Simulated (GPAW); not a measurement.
The system is MnS.

```xyz
2
Lattice="0.0000 2.4735 2.4735 2.4735 0.0000 2.4735 2.4735 2.4735 0.0000" Properties=species:S:1:pos:R:3 pbc="T T T"
Mn    0.0000    0.0000    0.0000
S     3.7102    3.7102    3.7102
```

The cell is a database's computed one.

Base run:

| Quantity | Value |
| --- | --- |
| Program | GPAW 26.7.0 |
| Functional | PBEsol |
| Potentials or basis | PAW data sets generated in the run's folder for this functional |
| Cutoff | 600 eV |
| Basis | pw |
| k mesh | 9 × 9 × 9 |
| Occupations | fermi-dirac, width 0.05 eV |
| Spin | collinear spin, ferromagnetic start |
| Starting moments | [4.0, 0.0] μB |

Its results: pressure -2.3 GPa; net moment 0.22 μB per cell; site moments Mn +0.21; S -0.00 μB.

Task: After a change of settings the same cell gave: pressure 36.3 GPa; net moment 3.94 μB per cell; site moments Mn +3.62; S +0.02 μB. Which change was it?
A. functional from PBEsol to LDA; potentials or basis from PAW data sets generated in the run's folder for this functional to the program's PAW data sets (release 1.2.1) made for this functional
B. hubbard terms from none to Mn d U = 1 eV
C. functional from PBEsol to r2SCAN; potentials or basis from PAW data sets generated in the run's folder for this functional to GPAW PAW data sets (gpaw-data 1.2.1)
D. hubbard terms from none to Mn d U = 2 eV

Result: D.

Caveats: the moment fell far below its start of 4 μB, so a state of higher moment may lie lower in energy (some runs); the pressure on the cell as given is tens of GPa (some runs); a cell with one magnetic atom can't hold antiferromagnetic order, which such compounds often take (some runs).

Not every run made on this cell is shown here.

Wall time of the runs with 2 atoms in the input: PBEsol single point, 51 s; LDA band structure, 70 s; PBEsol+U band structure (4 runs), 68 to 74 s each; r2SCAN band structure, 4.6 min. They ran on one thread of various Arm Neoverse processors. The times give a sense of scale, and aren't a controlled comparison. The hosts were shared with other jobs, which can slow a run.
